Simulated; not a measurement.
The system is HgS.

```xyz
2
Lattice="0.0000 2.9259 2.9259 2.9259 0.0000 2.9259 2.9259 2.9259 0.0000" Properties=species:S:1:pos:R:3 pbc="T T T"
Hg    0.0000    0.0000    0.0000
S     4.3888    4.3888    4.3888
```

Measurements of this composition are mostly on another form, of space group No. 152.

Below is the output of the program for this cell. Logs are shortened: lines on timing, memory, paths and dates and some standing lists are left out, and cuts for length are marked.

```text
Warning: RAYON_NUM_THREADS=2 ignored (pool sized by the plan → 2); use --threads N
scf.n_extra_bands = 6 over 26 filled bands (N_el = 26.0): the run solves 32 bands
Engine: dft, x86_64-unknown-linux-gnu
Pseudopotentials: kind: paw_fr
Pseudopotential: Hg, paw_fr, valence charge 20, recommended cutoff 420 eV (normal), Hg.paw#standard-fr
Pseudopotential: S, paw_fr, valence charge 6, recommended cutoff 420 eV (normal), S.paw#standard-fr
Functional definition: PBEsol
  exchange = pbesol_x
  correlation = pbesol_c
non-collinear run that drives no moment, with spin-orbit: no starting moment large enough to seed its density (crystal.atoms[].spin), no starting occupations that ask for one, no magnetisation constraint and no magnetic field, so the semilocal B_xc is pinned to zero
Crystal: 2 atoms, lattice volume = 50.094 Å³
Basis set: ecut = 420 eV, 941 PW (Γ), exchange–correlation on 60×60×60 points (8 copies of the dense FFT grid, shifted against one another)
Bands: 32, of which v1, the nominal top of the filled ones, is band 26 counted from 1 (25 counted from 0)
Symmetry: 24 space group operations + 24 with time reversal
Magnetic group: BNS 216.75 (UNI 1577), of the structure as read, at distance tolerance 3.7e-5 Å
k-points: 16 of 216 (time reversal used)
Projection manifold: j_resolved (fully-relativistic pseudo-atomic orbitals)
Non-local potential: Hg, projectors of the file, l = 0: 3, l = 1: 4, l = 2: 4, l = 3: 2
Non-local potential: S, projectors of the file, l = 0: 2, l = 1: 4, l = 2: 4
PAW form: soft (Blöchl's): semilocal exchange-correlation on the pseudo side does not see the compensation charge
PAW frozen core: Hg, regenerated for the run's functional, and the local potential with it (the file was generated under x = pbe(κ = 0.804, μ = 0.2195149727645171), c = pbe(β = 0.06672455060314922))
PAW frozen core: S, regenerated for the run's functional, and the local potential with it (the file was generated under x = pbe(κ = 0.804, μ = 0.2195149727645171), c = pbe(β = 0.06672455060314922))
PAW one-centre angular grid: Hg, 590 points (default); XC on 64 Gauss nodes
PAW one-centre angular grid: S, 110 points (default); XC on 64 Gauss nodes
[... 16 lines left out ...]
Absolute magnetization: 0.0000 μB (∫|m|)
  site 0: m = (+0.0000, +0.0000, +0.0000) μB, |m| = 0.0000 μB  (R = 1.05 Å)
  site 1: m = (+0.0000, +0.0000, +0.0000) μB, |m| = 0.0000 μB  (R = 1.05 Å)
Free energy (F): -14593.144291 eV
Harris-Foulkes:  -14593.144291 eV  (|F-HF|=2.88e-9)
Internal energy: -14593.143430 eV  (E = F + TS)
E sigma→0 (E₀):  -14593.143860 eV
Entropy (-TS):   -0.000861 eV (-0.431 meV/atom)
Fermi energy:    8.277631 eV
--- Per-component energies (eV) ---
  E_band       = -503.855229
  E_kinetic    = 709.429759
  E_local      = -3422.562896  (includes V_loc(G=0)·N_el)
  E_nonlocal   = 90.017019
  E_hartree    = 1453.752574
  E_xc         = -314.556216
  E_vxc        = -348.442137  (∫ρ·V_xc dr)
  E_paw        = -10413.283914  (= ΣΔE_a)
  E_vpaw       = -439.803726  (= ΣTr[D̂ρ^β])
  E_aug_tail   = 0.000869  (compensation charges beyond the density's cutoff)
  E_ewald      = -2696.337119
  E_core_change = 0.396493  (= ΣΔE_core)
  E_smearing   = -0.000861  (= −TS)
  E_closure    = -0.000000  (closes the sum)
  Σ components = -14593.144291   (vs F -14593.144291, Δ=0.00e0)
--- Forces (eV/Å), atoms counted from 1 ---
  atom   1  Hg    -0.00000000     0.00000000     0.00000000
  atom   2  S      0.00000000     0.00000000     0.00000000
  max |Σ_I F_I| component: 2.43e-16 eV/Å
--- Stress (GPa, compression-positive) ---
        0.092001       0.000000       0.000000
       -0.000000       0.092001       0.000000
       -0.000000       0.000000       0.092001
  P = ⅓ Tr σ = 0.0920 GPa (0.920 kbar)
--- Band table (eV; the first three rows and the last of 16) ---
  k-point 0: bands = ["-105.8450", "-105.8450", "-67.9466", "-67.9466", "-49.6132", "-49.6132", "-49.6132", "-49.6132", "-5.0892", "-5.0892", "0.4078", "0.4078", "0.4078", "0.4078", "1.6293", "1.6293", "2.3892", "2.3892", "2.3892", "2.3892", "7.6756", "7.6756", "8.1941", "8.1941", "8.1941", "8.1941", "8.3052", "8.3052", "13.0657", "13.0657", "14.5168", "14.5168"]
  k-point 1: bands = ["-105.8450", "-105.8450", "-67.9466", "-67.9466", "-49.6135", "-49.6135", "-49.6133", "-49.6133", "-4.9573", "-4.9573", "0.3919", "0.4682", "0.4885", "0.4885", "1.6838", "1.6838", "2.3393", "2.3393", "2.3627", "2.5173", "6.2437", "6.2437", "7.8669", "7.9941", "7.9941", "8.0091", "9.1968", "9.1968", "13.1967", "13.1967", "14.2484", "14.2484"]
  k-point 2: bands = ["-105.8450", "-105.8450", "-67.9467", "-67.9467", "-49.6140", "-49.6140", "-49.6134", "-49.6134", "-4.6832", "-4.6832", "0.4257", "0.5025", "0.7866", "0.7866", "1.8418", "1.8418", "2.2936", "2.2936", "2.4894", "2.6551", "4.3384", "4.3384", "7.3754", "7.4840", "7.4840", "7.5211", "9.6807", "9.6807", "13.9230", "13.9230", "14.5893", "14.5893"]
  k-point 15: bands = ["-105.8450", "-105.8450", "-67.9467", "-67.9467", "-49.6144", "-49.6143", "-49.6139", "-49.6139", "-4.3700", "-4.3510", "0.5994", "0.7560", "0.7942", "1.2802", "1.9461", "2.1759", "2.2967", "2.7003", "2.8355", "3.2112", "3.2478", "3.3469", "5.2942", "5.5743", "5.7203", "6.0465", "11.8289", "11.8534", "12.5644", "12.6613", "15.4513", "15.9083"]
```

Q: What input gives this log?

A: Band structure with PBEsol, spin-orbit coupling, no magnetisation. The files as run (others can give the same):

input.yaml
```yaml
crystal:
  lattice:
    - [0.0, 2.92585, 2.92585]
    - [2.92585, 0.0, 2.92585]
    - [2.92585, 2.92585, 0.0]
  atoms:
    - { symbol: Hg, position: [0.0, 0.0, 0.0] }
    - { symbol: S, position: [0.75, 0.75, 0.75] }
hamiltonian:
  xc: pbesol
  pseudopotentials: { kind: paw_fr }
magnetization:
  noncollinear: true
  spin_orbit: true
kpoints:
  mp_grid: { grid: [6, 6, 6] }
  band_path:
    path:
      - [[0.0, 0.0, 0.0], [0.5, 0.0, 0.5], [0.5, 0.25, 0.75], [0.375, 0.375, 0.75], [0.0, 0.0, 0.0], [0.5, 0.5, 0.5], [0.625, 0.25, 0.625], [0.5, 0.25, 0.75], [0.5, 0.5, 0.5], [0.375, 0.375, 0.75]]
      - [[0.625, 0.25, 0.625], [0.5, 0.0, 0.5]]
    npoints: 14
scf:
  occupations: { method: fermi_dirac, width: 0.05 }
  n_extra_bands: 6
output:
  forces: true
  stress: true
  eigenvalues: true
  fatbands: true
```

Potentials or basis: built-in PAW.
The run is started by
```sh
$ dft run input.yaml --threads 2 --pin off --max-ram 5632MiB --backend cpu --events-out ev --progress --plain --runs-dir out
```

Caveat: the k mesh misses the band edges, so the gap on the mesh is wider than the one along the path; the PAW data sets come from PBE, with cores solved anew for the run's functional, which leaves a small shift of forces and pressure.

Timing: the PBEsol band structure with spin-orbit coupling behind this (2 atoms in its input) took 28 s of wall time on 2 threads of Intel Xeon at 2.5 GHz (Skylake/Cascade Lake), with a peak memory of 0.53 GiB. The host was shared, and the program was a development build.
